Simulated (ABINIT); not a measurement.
YSe:

```
CELL_PARAMETERS angstrom
0.00000 2.85150 2.85150
2.85150 0.00000 2.85150
2.85150 2.85150 0.00000
ATOMIC_POSITIONS crystal
Y 0.50000 0.50000 0.50000
Se 0.00000 0.00000 0.00000
```

* Program: ABINIT 10.8.3 (patched build)
* Task: relaxation of cell and atoms
* Functional: LDA-PZ
* Potentials or basis: JTH PAW LDA v2.0
* Cutoff: 435 eV
* k mesh: 6 × 6 × 6
* Occupations: fermi-dirac, width 0.05 eV
* Spin: no spin polarisation

At the start: pressure -2.8 GPa; volume 23.19 Å³/atom.

Task: Where does the relaxation end?

Result: Over 4 steps the energy falls by 6.6 meV/atom and the volume is 22.45 Å³/atom (-3.2 %); space group Fm-3m (No. 225, to 0.05 Å).

The path:
```tsv
step	energy change (eV)	largest force (eV/Å)	pressure (GPa)	volume (Å³)
1	0.0000	0.0000	-2.84	46.37
2	-0.0062	0.0000	-2.12	45.97
3	-0.0133	0.0000	0.11	44.84
4	-0.0133	0.0000	0.00	44.89
```

Final structure:
```
Y Se
1.0
     0.00000    2.82082    2.82082
     2.82082    0.00000    2.82082
     2.82082    2.82082    0.00000
Y Se
1 1
Direct
  0.50000 0.50000 0.50000
  0.00000 0.00000 0.00000
```

Run time: the LDA-PZ cell relaxation behind this (2 atoms in its input) took 26 s of wall time on one thread of Arm Neoverse V1. The command was `abinit run.abi > log 2>&1`. The host was shared with other jobs.
